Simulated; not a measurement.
Take a crystal in which Cd has been replaced by Hg on all its sites, with the cell rescaled by a rough guess (in some cases also distorted within its space group) and nothing relaxed:

```
Hg Se
1.0
     0.00000    2.92292    2.92292
     2.92292    0.00000    2.92292
     2.92292    2.92292    0.00000
Hg Se
1 1
Direct
  0.00000 0.00000 0.00000
  0.50000 0.50000 0.50000
```

Method: DFT PBE, scalar-relativistic, plane waves, PAW.

Cutoff 420 eV; k points 12×12×12 on the computed 2-atom cell (Γ-centred); Gaussian smearing, width 0.10 eV; no spin polarisation.

Task: What pressure does the cell carry?

Result: The pressure is -1.4 GPa (positive in compression), so the cell would contract.

Task: Is it a metal on this mesh?

Result: Yes, a band crosses the Fermi level.

Task: What is its energy against the elements in their standard states?

Result: -0.059 eV/atom at this unrelaxed geometry, with the elements in the same functional.

Spin-orbit coupling is left out, which matters for the bands of heavy elements.

This rock-salt form isn't the usual stable structure of the compound.

Run times: 3 timed runs behind this took 8.7 to 12 s of wall time each, on one thread (processor not recorded). Of these: PBE single point, 8.7 s. The program was a development build.
